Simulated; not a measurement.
# One structure type, 3 elements: K2TiSi3O9, K2ZrSi3O9, K2Si3SnO9

Computed with an electronic-structure code: DFT, PBE, plane waves and PAW, scalar-relativistic, 420 eV cutoff. The cells come from the COD and the Materials Project (computed, not necessarily observed phases), with the atoms as given or relaxed (PBE, cell held). Calculated pressures reach 3 GPa in size in them. Spin–orbit coupling is left out. All compounds take space group P6_3/m with the same Wyckoff sites and nearly the same cell shape, and differ in the element M (Ti, Zr, Sn). Sites are named by their Wyckoff letter. V_zz in 10²¹ V/m².

```csv
M,compound,source,cell edges (Å),first shell of O on h,O on h: V_zz (η),Si on h: V_zz (η),M on b: V_zz (η)
Ti,K2TiSi3O9,MP,"6.870, 10.079","2 Si at 1.66–1.67 Å, angle 134°; also 2 K at 3.16 Å",?,?,?
Zr,K2ZrSi3O9,"COD, relaxed","6.936, 10.182","2 Si at 1.66 Å, angle 133°; also 2 K at 3.25 Å",7.84 (0.41),3.13 (0.95),-0.24 (0.00)
Sn,K2Si3SnO9,MP,"6.969, 10.171","2 Si at 1.66–1.67 Å, angle 134°; also 2 K at 3.23 Å",8.28 (0.40),3.18 (0.84),-2.11 (0.00)
```

(1) Estimate the values withheld for K2TiSi3O9.

Results:

(1) O on h: 8.09 (0.40); Si on h: 3.29 (0.92); Ti on b: -1.17 (0.00). Where η is near 1 the sign of V_zz means little.

Cost: 3 timed runs behind this (inputs of 30 atoms) needed 35 s to 2.7 min of wall time each, on one thread of various AMD EPYC and Arm Neoverse processors. Launch command of the longest: `dft run input.yaml --threads 1 --pin off --max-ram 3072MiB --backend cpu --events-out ev --progress --plain --runs-dir out`. The hosts were shared with other jobs. The program was a development build.
